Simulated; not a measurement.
# InGaAs2: freezing in a mode

The task, for InGaAs2: trace the energy along mode 8.

Computed with an electronic-structure code (DFT r2SCAN, scalar-relativistic, plane waves, PAW, unless a step's input says otherwise).

### 1 The starting structure

Symmetry: P-4m2, No. 115, tetragonal system. Conventional cell: a = 4.225 Å, b = 4.225 Å, c = 5.962 Å, α = 90.00°, β = 90.00°, γ = 90.00°. In (site symmetry -4m2) is surrounded by 4 As at 2.65 Å. Ga (site symmetry -4m2) has 4 As at 2.52 Å in its first shell of neighbours. As (site symmetry 2mm) has 2 Ga at 2.52 Å and 2 In at 2.65 Å in its first shell of neighbours.

As a file:

```cif
data_structure
_symmetry_space_group_name_H-M 'P-4m2'
_symmetry_Int_Tables_number 115
_cell_length_a 4.2250
_cell_length_b 4.2250
_cell_length_c 5.9621
_cell_angle_alpha 90.000
_cell_angle_beta 90.000
_cell_angle_gamma 90.000
_cell_volume 106.43
loop_
_atom_site_label
_atom_site_type_symbol
_atom_site_symmetry_multiplicity
_atom_site_Wyckoff_symbol
_atom_site_fract_x
_atom_site_fract_y
_atom_site_fract_z
_atom_site_occupancy
In1 In 1 d 0.00000 0.00000 0.50000 1
Ga1 Ga 1 b 0.50000 0.50000 0.00000 1
As1 As 2 g 0.50000 0.00000 0.76848 1
```

It goes back to an entry of the Materials Project, which need not be the stable form.

The cell is taken as given, not relaxed at this level.

### 2 The reference cell

Reference values: F = -19132.8042 eV; pressure -2.37 GPa; largest force 0.057 eV/Å; gap on the mesh 0.06 eV. It was computed beforehand with the settings of the runs below.

### 3 Next: freezing in a mode

Mode 8 of the phonon run on this cell, counted from the lowest, is frozen in: each atom moves by x times its row below, so x is the largest displacement.

```
atom      ux      uy     uz
 In1   0.514  -0.266  0.000
 Ga2  -0.345   0.178  0.000
 As3  -0.966  -0.258  0.000
 As4   0.500   0.500  0.000
```

### 4 x = -0.120 Å

Input file input.yaml:

```yaml
crystal:
  lattice:
    - [4.2250012014, 0.0, 0.0]
    - [0.0, 4.2250012014, 0.0]
    - [0.0, 0.0, 5.962148]
  atoms:
    - { symbol: In, position: [-0.0145934055, 0.0075455276, 0.5] }
    - { symbol: Ga, position: [0.5097924681, 0.4949367995, 0.0] }
    - { symbol: As, position: [0.527438738, 0.0073355057, 0.768475] }
    - { symbol: As, position: [-0.0141872132, 0.4858127868, 0.231525] }
basis:
  ecutwfc: 500
kpoints:
  mp_grid: { grid: [8, 8, 6] }
hamiltonian:
  xc: r2scan
scf:
  occupations: { method: gaussian, width: 0.03 }
output:
  forces: true
  stress: true
  eigenvalues: true
```

Started as:

```console
$ dft run input.yaml --threads 2 --pin off --max-ram 5120MiB --backend cpu --events-out ev --progress --plain --runs-dir out
```

The log of the run (excerpt; [...] marks lines left out):

```text
Warning: RAYON_NUM_THREADS=2 ignored (pool sized by the plan → 2); use --threads N
[...]
Pseudopotentials: kind: paw
Pseudopotential: In, paw, valence charge 13, recommended cutoff 500 eV (meta_gga), In.paw
Pseudopotential: Ga, paw, valence charge 13, recommended cutoff 500 eV (meta_gga), Ga.paw
Pseudopotential: As, paw, valence charge 15, recommended cutoff 500 eV (meta_gga), As.paw
Functional definition: r2SCAN
[...]
Crystal: 4 atoms, lattice volume = 106.428 Å³
Basis set: ecut = 500 eV, 2725 PW (Γ), exchange–correlation on 128×128×180 points (64 copies of the dense FFT grid, shifted against one another)
Bands: 34, of which v1, the nominal top of the filled ones, is band 28 counted from 1 (27 counted from 0)
Symmetry: 1 space group operations
Space group: P1 (ITA 1), of the structure as read, at distance tolerance 4.7e-5 Å
k-points: 196 of 384 (time reversal used)
[...]
SCF iter   1: F=—  HF=-19132.603570 eV  |F-HF|=—  |Δ(HF+E_count)|=         —  Δρ=6.85e-3  dr2=2.18e-2  dr2_τ=1.12e-2  ethr=1.77e-3  ⟨swp⟩=6.4  Hψ=27291  notcnv=0
[...]
SCF iter   7: F=-19132.615701 eV  HF=-19132.615701 eV  |F-HF|=4.94e-8  |Δ(HF+E_count)|=   1.24e-6  Δρ=7.40e-6  dr2=6.54e-8  dr2_τ=9.36e-10  ethr=1.79e-10  ⟨swp⟩=6.4  Hψ=29709  notcnv=0
[...]
SCF converged after 7 iterations
Free energy (F): -19132.615701 eV
[...]
E sigma→0 (E₀):  -19132.615680 eV
Entropy (-TS):   -0.000041 eV (-0.010 meV/atom)
Fermi energy:    7.136685 eV
[...]
--- Forces (eV/Å), atoms counted from 1 ---
  atom   1  In     1.15634129    -0.59140580    -0.21856184
  atom   2  Ga    -0.47685980     0.24307828    -0.07761180
  atom   3  As    -1.41596246    -0.37831300     0.33417394
  atom   4  As     0.73648466     0.72663872    -0.03799963
[...]
--- Stress (GPa, compression-positive) ---
       -1.694030      -0.012777      -1.156867
       -0.012777      -2.285598      -0.576329
       -1.156867      -0.576329      -0.855986
  P = ⅓ Tr σ = -1.6119 GPa (-16.119 kbar)
--- Band table (eV; the first three rows and the last of 196) ---
[...]
```

Run time: 58 s. Hardware: 2 threads of Intel Xeon Platinum 8259CL at 2.50GHz (Skylake/Cascade Lake), shared host; peak memory 1 GiB.

### 5 x = 0.090 Å

Input file input.yaml:

```yaml
crystal:
  lattice:
    - [4.2250012014, 0.0, 0.0]
    - [0.0, 4.2250012014, 0.0]
    - [0.0, 0.0, 5.962148]
  atoms:
    - { symbol: In, position: [0.0109450541, -0.0056591457, 0.5] }
    - { symbol: Ga, position: [0.4926556489, 0.5037974004, 0.0] }
    - { symbol: As, position: [0.4794209465, -0.0055016293, 0.768475] }
    - { symbol: As, position: [0.0106404099, 0.5106404099, 0.231525] }
basis:
  ecutwfc: 500
kpoints:
  mp_grid: { grid: [8, 8, 6] }
hamiltonian:
  xc: r2scan
scf:
  occupations: { method: gaussian, width: 0.03 }
output:
  forces: true
  stress: true
  eigenvalues: true
```

Started as:

```console
$ dft run input.yaml --threads 2 --pin off --max-ram 5120MiB --backend cpu --events-out ev --progress --plain --runs-dir out
```

The log of the run (excerpt; [...] marks lines left out):

```text
Warning: RAYON_NUM_THREADS=2 ignored (pool sized by the plan → 2); use --threads N
[...]
[... 5 set-up lines as earlier in the session ...]
[...]
Crystal: 4 atoms, lattice volume = 106.428 Å³
Basis set: ecut = 500 eV, 2725 PW (Γ), exchange–correlation on 128×128×180 points (64 copies of the dense FFT grid, shifted against one another)
Bands: 34, of which v1, the nominal top of the filled ones, is band 28 counted from 1 (27 counted from 0)
[... 2 set-up lines as earlier in the session ...]
k-points: 196 of 384 (time reversal used)
[...]
SCF iter   1: F=—  HF=-19132.686571 eV  |F-HF|=—  |Δ(HF+E_count)|=         —  Δρ=6.85e-3  dr2=2.18e-2  dr2_τ=1.09e-2  ethr=1.77e-3  ⟨swp⟩=6.4  Hψ=27322  notcnv=0
[...]
SCF iter   7: F=-19132.698369 eV  HF=-19132.698369 eV  |F-HF|=4.94e-8  |Δ(HF+E_count)|=   1.24e-6  Δρ=7.45e-6  dr2=6.61e-8  dr2_τ=9.26e-10  ethr=1.79e-10  ⟨swp⟩=6.4  Hψ=29738  notcnv=0
[...]
SCF converged after 7 iterations
Free energy (F): -19132.698369 eV
[...]
E sigma→0 (E₀):  -19132.698342 eV
Entropy (-TS):   -0.000055 eV (-0.014 meV/atom)
Fermi energy:    7.114620 eV
[...]
--- Forces (eV/Å), atoms counted from 1 ---
  atom   1  In    -0.86258693     0.44337770    -0.12239533
  atom   2  Ga     0.35475868    -0.18167836    -0.04394562
  atom   3  As     1.05751655     0.28328321     0.21235964
  atom   4  As    -0.54969044    -0.54497958    -0.04601854
[...]
--- Stress (GPa, compression-positive) ---
       -2.056190      -0.006603       0.852686
       -0.006603      -2.384035       0.429113
        0.852686       0.429113      -1.379123
  P = ⅓ Tr σ = -1.9398 GPa (-19.398 kbar)
--- Band table (eV; the first three rows and the last of 196) ---
[...]
```

It took 59 s on 2 threads of Intel Xeon Platinum 8259CL at 2.50GHz (Skylake/Cascade Lake), shared host; peak memory 1 GiB.

### 6 At x = -0.060 Å

Input file input.yaml:

```yaml
crystal:
  lattice:
    - [4.2250012014, 0.0, 0.0]
    - [0.0, 4.2250012014, 0.0]
    - [0.0, 0.0, 5.962148]
  atoms:
    - { symbol: In, position: [-0.0072967027, 0.0037727638, 0.5] }
    - { symbol: Ga, position: [0.5048962341, 0.4974683997, 0.0] }
    - { symbol: As, position: [0.513719369, 0.0036677528, 0.768475] }
    - { symbol: As, position: [-0.0070936066, 0.4929063934, 0.231525] }
basis:
  ecutwfc: 500
kpoints:
  mp_grid: { grid: [8, 8, 6] }
hamiltonian:
  xc: r2scan
scf:
  occupations: { method: gaussian, width: 0.03 }
output:
  forces: true
  stress: true
  eigenvalues: true
```

Started as:

```console
$ dft run input.yaml --threads 2 --pin off --max-ram 5120MiB --backend cpu --events-out ev --progress --plain --runs-dir out
```

The log of the run (excerpt; [...] marks lines left out):

```text
[...]
SCF converged after 7 iterations
Free energy (F): -19132.757217 eV
[...]
E sigma→0 (E₀):  -19132.757191 eV
Entropy (-TS):   -0.000053 eV (-0.013 meV/atom)
Fermi energy:    7.093645 eV
[...]
--- Forces (eV/Å), atoms counted from 1 ---
  atom   1  In     0.57316918    -0.29561802    -0.05430193
  atom   2  Ga    -0.23480898     0.12079681    -0.01971792
  atom   3  As    -0.70312289    -0.18836252     0.12595591
  atom   4  As     0.36476224     0.36318365    -0.05193621
[...]
--- Stress (GPa, compression-positive) ---
       -2.317142      -0.002698      -0.561989
       -0.002698      -2.460240      -0.286244
       -0.561989      -0.286244      -1.754042
  P = ⅓ Tr σ = -2.1771 GPa (-21.771 kbar)
--- Band table (eV; the first three rows and the last of 196) ---
[...]
```

Wall time 58 s (2 threads of Intel Xeon Platinum 8259CL at 2.50GHz (Skylake/Cascade Lake), shared host); peak memory 1 GiB.

### 7 x = 0.030 Å

Input file input.yaml:

```yaml
crystal:
  lattice:
    - [4.2250012014, 0.0, 0.0]
    - [0.0, 4.2250012014, 0.0]
    - [0.0, 0.0, 5.962148]
  atoms:
    - { symbol: In, position: [0.0036483514, -0.0018863819, 0.5] }
    - { symbol: Ga, position: [0.497551883, 0.5012658001, 0.0] }
    - { symbol: As, position: [0.4931403155, -0.0018338764, 0.768475] }
    - { symbol: As, position: [0.0035468033, 0.5035468033, 0.231525] }
basis:
  ecutwfc: 500
kpoints:
  mp_grid: { grid: [8, 8, 6] }
hamiltonian:
  xc: r2scan
scf:
  occupations: { method: gaussian, width: 0.03 }
output:
  forces: true
  stress: true
  eigenvalues: true
```

Started as:

```console
$ dft run input.yaml --threads 2 --pin off --max-ram 5120MiB --backend cpu --events-out ev --progress --plain --runs-dir out
```

The log of the run (excerpt; [...] marks lines left out):

```text
[...]
SCF converged after 7 iterations
Free energy (F): -19132.792446 eV
[...]
E sigma→0 (E₀):  -19132.792424 eV
Entropy (-TS):   -0.000044 eV (-0.011 meV/atom)
Fermi energy:    7.077366 eV
[...]
--- Forces (eV/Å), atoms counted from 1 ---
  atom   1  In    -0.28618922     0.14788324    -0.01360245
  atom   2  Ga     0.11673903    -0.06028222    -0.00499506
  atom   3  As     0.35112929     0.09390781     0.07416489
  atom   4  As    -0.18167864    -0.18150826    -0.05556731
[...]
--- Stress (GPa, compression-positive) ---
       -2.474788      -0.000841       0.279270
       -0.000841      -2.509880       0.143831
        0.279270       0.143831      -1.981051
  P = ⅓ Tr σ = -2.3219 GPa (-23.219 kbar)
--- Band table (eV; the first three rows and the last of 196) ---
[...]
```

Run time: 58 s. Hardware: 2 threads of Intel Xeon Platinum 8259CL at 2.50GHz (Skylake/Cascade Lake), shared host; peak memory 1.1 GiB.

### 8 At x = 0.105 Å

Input file input.yaml:

```yaml
crystal:
  lattice:
    - [4.2250012014, 0.0, 0.0]
    - [0.0, 4.2250012014, 0.0]
    - [0.0, 0.0, 5.962148]
  atoms:
    - { symbol: In, position: [0.0127692298, -0.0066023366, 0.5] }
    - { symbol: Ga, position: [0.4914315904, 0.5044303005, 0.0] }
    - { symbol: As, position: [0.4759911043, -0.0064185675, 0.768475] }
    - { symbol: As, position: [0.0124138115, 0.5124138115, 0.231525] }
basis:
  ecutwfc: 500
kpoints:
  mp_grid: { grid: [8, 8, 6] }
hamiltonian:
  xc: r2scan
scf:
  occupations: { method: gaussian, width: 0.03 }
output:
  forces: true
  stress: true
  eigenvalues: true
```

Started as:

```console
$ dft run input.yaml --threads 2 --pin off --max-ram 5120MiB --backend cpu --events-out ev --progress --plain --runs-dir out
```

The log of the run (excerpt; [...] marks lines left out):

```text
Warning: RAYON_NUM_THREADS=2 ignored (pool sized by the plan → 2); use --threads N
[...]
[... 5 set-up lines as earlier in the session ...]
[...]
Crystal: 4 atoms, lattice volume = 106.428 Å³
Basis set: ecut = 500 eV, 2725 PW (Γ), exchange–correlation on 128×128×180 points (64 copies of the dense FFT grid, shifted against one another)
Bands: 34, of which v1, the nominal top of the filled ones, is band 28 counted from 1 (27 counted from 0)
[... 2 set-up lines as earlier in the session ...]
k-points: 196 of 384 (time reversal used)
[...]
SCF iter   1: F=—  HF=-19132.648084 eV  |F-HF|=—  |Δ(HF+E_count)|=         —  Δρ=6.85e-3  dr2=2.18e-2  dr2_τ=1.10e-2  ethr=1.77e-3  ⟨swp⟩=6.4  Hψ=27396  notcnv=0
[...]
SCF iter   7: F=-19132.660028 eV  HF=-19132.660028 eV  |F-HF|=4.93e-8  |Δ(HF+E_count)|=   1.24e-6  Δρ=7.43e-6  dr2=6.57e-8  dr2_τ=9.25e-10  ethr=1.79e-10  ⟨swp⟩=6.4  Hψ=29755  notcnv=0
[...]
SCF converged after 7 iterations
Free energy (F): -19132.660028 eV
[...]
E sigma→0 (E₀):  -19132.660003 eV
Entropy (-TS):   -0.000050 eV (-0.012 meV/atom)
Fermi energy:    7.125603 eV
[...]
--- Forces (eV/Å), atoms counted from 1 ---
  atom   1  In    -1.00880929     0.51734333    -0.16691097
  atom   2  Ga     0.41552281    -0.21231061    -0.05959638
  atom   3  As     1.23613194     0.33080289     0.26876809
  atom   4  As    -0.64284889    -0.63583291    -0.04226063
[...]
--- Stress (GPa, compression-positive) ---
       -1.887649      -0.009440       1.002762
       -0.009440      -2.337423       0.501989
        1.002762       0.501989      -1.136261
  P = ⅓ Tr σ = -1.7871 GPa (-17.871 kbar)
--- Band table (eV; the first three rows and the last of 196) ---
[...]
```

It took 61 s on 2 threads of Intel Xeon Platinum 8259CL at 2.50GHz (Skylake/Cascade Lake), shared host; peak memory 1.1 GiB.

### 9 Point x = 0.075 Å

Input file input.yaml:

```yaml
crystal:
  lattice:
    - [4.2250012014, 0.0, 0.0]
    - [0.0, 4.2250012014, 0.0]
    - [0.0, 0.0, 5.962148]
  atoms:
    - { symbol: In, position: [0.0091208784, -0.0047159547, 0.5] }
    - { symbol: Ga, position: [0.4938797074, 0.5031645003, 0.0] }
    - { symbol: As, position: [0.4828507888, -0.004584691, 0.768475] }
    - { symbol: As, position: [0.0088670082, 0.5088670082, 0.231525] }
basis:
  ecutwfc: 500
kpoints:
  mp_grid: { grid: [8, 8, 6] }
hamiltonian:
  xc: r2scan
scf:
  occupations: { method: gaussian, width: 0.03 }
output:
  forces: true
  stress: true
  eigenvalues: true
```

Started as:

```console
$ dft run input.yaml --threads 2 --pin off --max-ram 5120MiB --backend cpu --events-out ev --progress --plain --runs-dir out
```

The log of the run (excerpt; [...] marks lines left out):

```text
[...]
SCF converged after 7 iterations
Free energy (F): -19132.730756 eV
[...]
E sigma→0 (E₀):  -19132.730728 eV
Entropy (-TS):   -0.000056 eV (-0.014 meV/atom)
Fermi energy:    7.103887 eV
[...]
--- Forces (eV/Å), atoms counted from 1 ---
  atom   1  In    -0.71745362     0.36948022    -0.08488918
  atom   2  Ga     0.29453012    -0.15117781    -0.03065056
  atom   3  As     0.87991526     0.23578865     0.16479190
  atom   4  As    -0.45699461    -0.45408793    -0.04925213
[...]
--- Stress (GPa, compression-positive) ---
       -2.199431      -0.004335       0.705983
       -0.004335      -2.425129       0.357349
        0.705983       0.357349      -1.584980
  P = ⅓ Tr σ = -2.0698 GPa (-20.698 kbar)
--- Band table (eV; the first three rows and the last of 196) ---
[...]
```

Wall time 58 s (2 threads of Intel Xeon Platinum 8259CL at 2.50GHz (Skylake/Cascade Lake), shared host); peak memory 1.1 GiB.

### 10 x = 0.045 Å

Input file input.yaml:

```yaml
crystal:
  lattice:
    - [4.2250012014, 0.0, 0.0]
    - [0.0, 4.2250012014, 0.0]
    - [0.0, 0.0, 5.962148]
  atoms:
    - { symbol: In, position: [0.005472527, -0.0028295728, 0.5] }
    - { symbol: Ga, position: [0.4963278245, 0.5018987002, 0.0] }
    - { symbol: As, position: [0.4897104733, -0.0027508146, 0.768475] }
    - { symbol: As, position: [0.0053202049, 0.5053202049, 0.231525] }
basis:
  ecutwfc: 500
kpoints:
  mp_grid: { grid: [8, 8, 6] }
hamiltonian:
  xc: r2scan
scf:
  occupations: { method: gaussian, width: 0.03 }
output:
  forces: true
  stress: true
  eigenvalues: true
```

Started as:

```console
$ dft run input.yaml --threads 2 --pin off --max-ram 5120MiB --backend cpu --events-out ev --progress --plain --runs-dir out
```

The log of the run (excerpt; [...] marks lines left out):

```text
Warning: RAYON_NUM_THREADS=2 ignored (pool sized by the plan → 2); use --threads N
[...]
[... 5 set-up lines as earlier in the session ...]
[...]
Crystal: 4 atoms, lattice volume = 106.428 Å³
Basis set: ecut = 500 eV, 2725 PW (Γ), exchange–correlation on 128×128×180 points (64 copies of the dense FFT grid, shifted against one another)
Bands: 34, of which v1, the nominal top of the filled ones, is band 28 counted from 1 (27 counted from 0)
[... 2 set-up lines as earlier in the session ...]
k-points: 196 of 384 (time reversal used)
[...]
SCF iter   1: F=—  HF=-19132.766257 eV  |F-HF|=—  |Δ(HF+E_count)|=         —  Δρ=6.86e-3  dr2=2.20e-2  dr2_τ=1.07e-2  ethr=1.77e-3  ⟨swp⟩=6.4  Hψ=27274  notcnv=0
[...]
SCF iter   7: F=-19132.777775 eV  HF=-19132.777775 eV  |F-HF|=7.27e-8  |Δ(HF+E_count)|=   1.30e-6  Δρ=8.66e-6  dr2=8.12e-8  dr2_τ=1.22e-9  ethr=1.79e-10  ⟨swp⟩=6.5  Hψ=30214  notcnv=0
[...]
SCF converged after 7 iterations
Free energy (F): -19132.777775 eV
[...]
E sigma→0 (E₀):  -19132.777751 eV
Entropy (-TS):   -0.000048 eV (-0.012 meV/atom)
Fermi energy:    7.084441 eV
[...]
--- Forces (eV/Å), atoms counted from 1 ---
  atom   1  In    -0.42949037     0.22176067    -0.03056161
  atom   2  Ga     0.17556413    -0.09050943    -0.01116175
  atom   3  As     0.52692196     0.14105655     0.09576080
  atom   4  As    -0.27299635    -0.27230767    -0.05403774
[...]
--- Stress (GPa, compression-positive) ---
       -2.409061      -0.001626       0.419985
       -0.001626      -2.488761       0.215236
        0.419985       0.215237      -1.886227
  P = ⅓ Tr σ = -2.2613 GPa (-22.613 kbar)
--- Band table (eV; the first three rows and the last of 196) ---
[...]
```

Wall time 58 s (2 threads of Intel Xeon Platinum 8259CL at 2.50GHz (Skylake/Cascade Lake), shared host); peak memory 1.1 GiB.

### 11 x = 0.015 Å

Input file input.yaml:

```yaml
crystal:
  lattice:
    - [4.2250012014, 0.0, 0.0]
    - [0.0, 4.2250012014, 0.0]
    - [0.0, 0.0, 5.962148]
  atoms:
    - { symbol: In, position: [0.0018241757, -0.0009431909, 0.5] }
    - { symbol: Ga, position: [0.4987759415, 0.5006329001, 0.0] }
    - { symbol: As, position: [0.4965701578, -0.0009169382, 0.768475] }
    - { symbol: As, position: [0.0017734016, 0.5017734016, 0.231525] }
basis:
  ecutwfc: 500
kpoints:
  mp_grid: { grid: [8, 8, 6] }
hamiltonian:
  xc: r2scan
scf:
  occupations: { method: gaussian, width: 0.03 }
output:
  forces: true
  stress: true
  eigenvalues: true
```

Started as:

```console
$ dft run input.yaml --threads 2 --pin off --max-ram 5120MiB --backend cpu --events-out ev --progress --plain --runs-dir out
```

The log of the run (excerpt; [...] marks lines left out):

```text
Warning: RAYON_NUM_THREADS=2 ignored (pool sized by the plan → 2); use --threads N
[...]
[... 5 set-up lines as earlier in the session ...]
[...]
Crystal: 4 atoms, lattice volume = 106.428 Å³
Basis set: ecut = 500 eV, 2725 PW (Γ), exchange–correlation on 128×128×180 points (64 copies of the dense FFT grid, shifted against one another)
Bands: 34, of which v1, the nominal top of the filled ones, is band 28 counted from 1 (27 counted from 0)
[... 2 set-up lines as earlier in the session ...]
k-points: 196 of 384 (time reversal used)
[...]
SCF iter   1: F=—  HF=-19132.789832 eV  |F-HF|=—  |Δ(HF+E_count)|=         —  Δρ=6.87e-3  dr2=2.21e-2  dr2_τ=1.07e-2  ethr=1.77e-3  ⟨swp⟩=6.3  Hψ=27191  notcnv=0
[...]
SCF iter   7: F=-19132.801244 eV  HF=-19132.801244 eV  |F-HF|=7.29e-8  |Δ(HF+E_count)|=   1.29e-6  Δρ=8.67e-6  dr2=8.14e-8  dr2_τ=1.20e-9  ethr=1.79e-10  ⟨swp⟩=6.6  Hψ=30251  notcnv=0
[...]
SCF converged after 7 iterations
Free energy (F): -19132.801244 eV
[...]
E sigma→0 (E₀):  -19132.801223 eV
Entropy (-TS):   -0.000043 eV (-0.011 meV/atom)
Fermi energy:    7.073350 eV
[...]
--- Forces (eV/Å), atoms counted from 1 ---
  atom   1  In    -0.14306868     0.07396234    -0.00340455
  atom   2  Ga     0.05826156    -0.03011452    -0.00125489
  atom   3  As     0.17553820     0.04690959     0.06117645
  atom   4  As    -0.09073191    -0.09075573    -0.05651671
[...]
--- Stress (GPa, compression-positive) ---
       -2.514056      -0.000232       0.139386
       -0.000232      -2.522776       0.071999
        0.139386       0.071999      -2.038008
  P = ⅓ Tr σ = -2.3583 GPa (-23.583 kbar)
--- Band table (eV; the first three rows and the last of 196) ---
[...]
```

Run time: 57 s. Hardware: 2 threads of Intel Xeon Platinum 8259CL at 2.50GHz (Skylake/Cascade Lake), shared host; peak memory 1.1 GiB.

### 12 All points together

All points in order; energies are free energies above the reference cell:

```csv
x (Å),ΔE (meV/cell),force along the mode (eV/Å),pressure (GPa),gap on the mesh (eV)
-0.120,188.5,3.155,-1.6,0.05
-0.060,47.0,1.567,-2.2,0.04
0.000,0.0,0.000,-2.4,0.06
0.015,2.9,-0.391,-2.4,0.06
0.030,11.7,-0.782,-2.3,0.05
0.045,26.4,-1.174,-2.3,0.05
0.075,73.4,-1.961,-2.1,0.04
0.090,105.8,-2.357,-1.9,0.04
0.105,144.1,-2.755,-1.8,0.05
```

Not run, since symmetry makes them alike: 0.120 repeats -0.120, -0.090 repeats 0.090, 0.060 repeats -0.060, -0.030 repeats 0.030. Energy, pressure and gap are the same there.

### 13 What came out

```
                                          quantity     value
                   harmonic wavenumber of the mode  210 cm⁻¹
the same from the force at an amplitude of 0.015 Å  210 cm⁻¹
```

What this shows: The force at the smallest amplitude gives 210 cm⁻¹ against 210 cm⁻¹ from the phonon run, so the curve is close to a parabola there. No sampled point lies below the undisturbed cell.
